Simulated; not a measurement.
## What a change of settings does to a run on YAs

The cell is COD entry 9008767, as deposited and not checked against the literature; nothing was relaxed.

First run: DFT, PBE, all-electron LAPW, scalar-relativistic.

Command: `dft run input.yaml --threads 1 --pin off --max-ram 2048MiB --backend cpu --events-out ev --progress --plain --runs-dir out` The run took about 32 s on 1 thread of a shared machine.

```yaml
crystal:
  lattice:
    - [0.0, 2.893, 2.893]
    - [2.893, 0.0, 2.893]
    - [2.893, 2.893, 0.0]
  atoms:
    - { symbol: "Y", position: [0.0, 0.0, 0.0] }
    - { symbol: As, position: [0.5, 0.5, 0.5] }
kpoints:
  mp_grid: { grid: [12, 12, 12] }
  band_path:
    path:
      - [0.0, 0.0, 0.0]
      - [0.5, 0.0, 0.5]
      - [0.625, 0.25, 0.625]
      - [0.375, 0.375, 0.75]
      - [0.0, 0.0, 0.0]
      - [0.5, 0.5, 0.5]
      - [0.5, 0.25, 0.75]
      - [0.5, 0.0, 0.5]
    npoints: 14
scf:
  occupations: { method: fermi_dirac, width: 0.05 }
hamiltonian:
  xc: pbe
  pseudopotentials: { kind: all_electron, lapw: { basis_error: 0.00025 } }
output:
  forces: true
  stress: true
  eigenvalues: true
  fatbands: true
  populations: true
  dos: { projected: true, de: 0.2, e_range: [-14, 8] }
```

Result: converged; pressure 1.60 GPa; no gap on the k mesh; 7 SCF iterations.

The input is then changed:

```diff
@@ -21,5 +21,5 @@
     npoints: 14
 scf:
-  occupations: { method: fermi_dirac, width: 0.05 }
+  occupations: { method: cold, width: 0.001 }
 hamiltonian:
   xc: pbe
@@ -29,6 +29,4 @@
   stress: true
   eigenvalues: true
-  fatbands: true
   populations: true
-  dos: { projected: true, de: 0.2, e_range: [-14, 8] }
```

Problem. Predict the outcome of the changed run.

Solution. It converged; pressure 1.64 GPa; no gap on the k mesh; 7 SCF iterations.
